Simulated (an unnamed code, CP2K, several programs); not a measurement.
**GaGeTe (R-3m): methods side by side**

GaGeTe (R-3m) from a database of computed structures, relaxed with r2SCAN+rVV10 in the unnamed code, was computed with several methods. Space group R-3m (No. 166), trigonal; a = 4.054 Å, c = 35.004 Å in the conventional setting, 27.68 Å³ an atom. Ga has 1 Ge at 2.42 Å and 3 Te at 2.66 Å; Ge has 1 Ga at 2.42 Å and 3 Ge at 2.47 Å; Te has 3 Ga at 2.66 Å. (Simulation; spin polarisation is off.)

```xyz
6
Lattice="2.0271 1.1703 11.6681 -2.0271 1.1703 11.6681 0.0000 -2.3407 11.6681" Properties=species:S:1:pos:R:3 pbc="T T T"
Ga    0.0000    0.0000    8.8464
Ga    0.0000    0.0000   26.1579
Ge    0.0000    0.0000   11.2712
Ge    0.0000    0.0000   23.7331
Te    0.0000    0.0000    4.0789
Te    0.0000    0.0000   30.9254
```

Gaps and times are for a single point on this cell; volume and bulk modulus come from each method's own relaxation or energy curve at fixed shape, which is too stiff where a cell has free coordinates or axes. Times are rough, from shared hosts (Arm Neoverse V2), and each method has its own mesh and cell size. A double dagger marks a value from a curve with shape and coordinates held. Gaps from k meshes are read at a limited set of points (mesh, symmetry points, PBE's band edges), so each method's own least gap may be somewhat smaller. Minimal bases can be far off for gaps. Curves at held shape can't give the bulk modulus of a layered or molecular crystal, so none is listed. d marks a direct gap, i an indirect one (no mark: not told apart), a dash a value that wasn't computed or didn't pass its checks.

| method | kind | gap (eV) | own volume (Å³/atom) | bulk modulus (GPa) | atoms computed | processor time |
| --- | --- | --- | --- | --- | --- | --- |
| light PBE (260 eV and a coarse mesh) | light plane-wave | 0.14 d | – | – | 6 | 4 s |
| PBE | semilocal | 0.17 d | – | – | 6 | 28 s |
| r2SCAN | semilocal | 0.50 d | – | – | 6 | 64 s |
| PBE/SZV (CP2K) | small basis | 0.65 d | – | – | 6 | – |
| PBE/DZVP (CP2K) | small basis | 0.17 d | – | – | 6 | – |

Against r2SCAN (0.50 eV) and with closed or daggered gaps left aside, the nearest gap at the points sampled is that of PBE/SZV (CP2K) (+0.15 eV) and the farthest that of light PBE (260 eV and a coarse mesh) (-0.36 eV). r2SCAN is only a yardstick of convenience: semilocal gaps usually lie below measured ones, which GLLB-SC and hybrids aim to mend.

Runs without a result: GLLB-SC (GPAW) (single point, out of time).

Spin-orbit coupling is left out, which matters wherever the heavy atoms make up the band edges.
